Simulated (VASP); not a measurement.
A run of VASP 6.6.1:

File INCAR:

```
PREC = Accurate
ENCUT = 450
EDIFF = 1E-6
ISMEAR = 0
SIGMA = 0.02
LREAL = F
LASPH = T
NELM = 60
ALGO = Normal
ISIF = 2
LWAVE = F
LCHARG = F
GGA = PE
```

KPOINTS

```
Automatic mesh
0
Gamma
  4 2 4
```

Contents of POSCAR:

```
GaAs
1.0
    2.6750630000      0.0000000000      0.0000000000
    0.0000000000      5.2694780000      0.0000000000
    0.0000000000      0.0000000000      2.8221000000
As Ga
1 1
Direct
    0.0000000000      0.0000000000      0.0006130000
    0.0000000000      0.5000000000      0.6493870000
```

Potentials or basis: VASP PAW PBE potentials, release 64 (As_GW, Ga_d_GW).

Command:

```sh
$ cat potpaw_PBE.64/As_GW/POTCAR potpaw_PBE.64/Ga_d_GW/POTCAR > POTCAR
$ mpirun -np 1 vasp_std > vasp.out
```

Hardware: 1 thread of Intel(R) Xeon(R) Platinum 8375C CPU @ 2.90GHz (Ice Lake), on a shared host.

Q: Estimate the wall time of this run.

A: It took 5.6 s on 1 thread of Intel(R) Xeon(R) Platinum 8375C CPU @ 2.90GHz (Ice Lake) (shared host), peak memory 0.14 GiB. Counts: scf iterations 10, k points 18.
